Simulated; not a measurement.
**MoP: strain and displacement**

```yaml
crystal:
  lattice:
    - [3.22300, 0.00000, 0.00000]
    - [-1.61150, 2.79120, 0.00000]
    - [0.00000, 0.00000, 3.19100]
  atoms:
    - { symbol: Mo, position: [0.00000, 0.00000, 0.00000] }
    - { symbol: P, position: [0.33333, 0.66667, 0.50000] }
```

Atoms are numbered in the order listed.

The cell is COD entry 1539074, as deposited and not checked against the literature; nothing was relaxed.

Spin polarisation is left out, and whether a magnetic state lies lower isn't shown here.

Method: DFT, PBE, all-electron LAPW, scalar-relativistic.

Numerical set-up: a Γ-centred 15×15×13 k mesh, Fermi–Dirac smearing of 0.08 eV, basis error target 0.25 meV/atom, no spin polarisation.

The unchanged cell is at 2.77 GPa.

In a metal, stresses and small energies carry noise from the k mesh.

x, y and z are the Cartesian axes of the cell as listed; fractional coordinates follow a strain, and an engineering shear is twice the off-diagonal strain component.

With z strained by +1 % at fixed volume: energy change +2 meV/atom; stress change (xx, yy, zz, yz, xz, xy) 0.80, 0.80, -3.29, 0.00, 0.00, 0.00 GPa, compression positive.

(1) With this change (xy engineering shear strain of -2 %), what becomes of the energy and stress and forces?

## Answers

(1) Energy change +2 meV/atom; stress change (xx, yy, zz, yz, xz, xy) 0.06, 0.11, 0.04, 0.00, 0.00, 2.67 GPa, compression positive; change of the force on P2 (-0.152, -0.003, 0.000) eV/Å.

Run times: 3 timed runs behind this (inputs of 2 atoms) took 47 s to 5.3 min of wall time each, on one thread of Arm Neoverse V1 or Intel Xeon Platinum 8488C (Sapphire Rapids). Launch command: `dft run input.yaml --threads 1 --pin off --max-ram 2048MiB --backend cpu --events-out ev --progress --plain --runs-dir out`. The hosts were shared with other jobs. The program was a development build.
